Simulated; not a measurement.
CeAl: single point with PBE

The system is CeAl.

```
CELL_PARAMETERS angstrom
3.67336 0.00000 0.00000
0.00000 3.67336 0.00000
0.00000 0.00000 3.67336
ATOMIC_POSITIONS crystal
Ce 0.50000 0.50000 0.50000
Al 0.00000 0.00000 0.00000
```

The cell comes from a database or a generator and needn't be the stable form of this composition.

| Item | Value |
| --- | --- |
| Program | unnamed code |
| Task | single point |
| Functional | PBE |
| Potentials or basis | built-in PAW |
| Cutoff | 420 eV (not typed: the program's choice for these potentials) |
| k mesh | 6 × 6 × 6 |
| Occupations | fermi-dirac, width 0.05 eV |
| Spin | collinear spin, ferromagnetic start |
| Starting moments | [1.5, 0.0] μB |
| Fixed moment | 1.5 μB |

```yaml
Pressure: 1.3 GPa
Net_moment: 1.50 μB per cell
Absolute_moment: 1.50 μB per cell
Site_moments: Ce +1.05; Al +0.12 μB
```

Run time: 2.3 s on 2 threads of Intel(R) Xeon(R) 6975P-C (Granite Rapids), on a shared host, peak memory 0.35 GiB.

Caveat: the magnetic or orbital state may not be the lowest; the total moment is fixed, so each spin has its own Fermi level; the thresholds are loose for stress. The state reached can hang on the start; a lower one may exist.
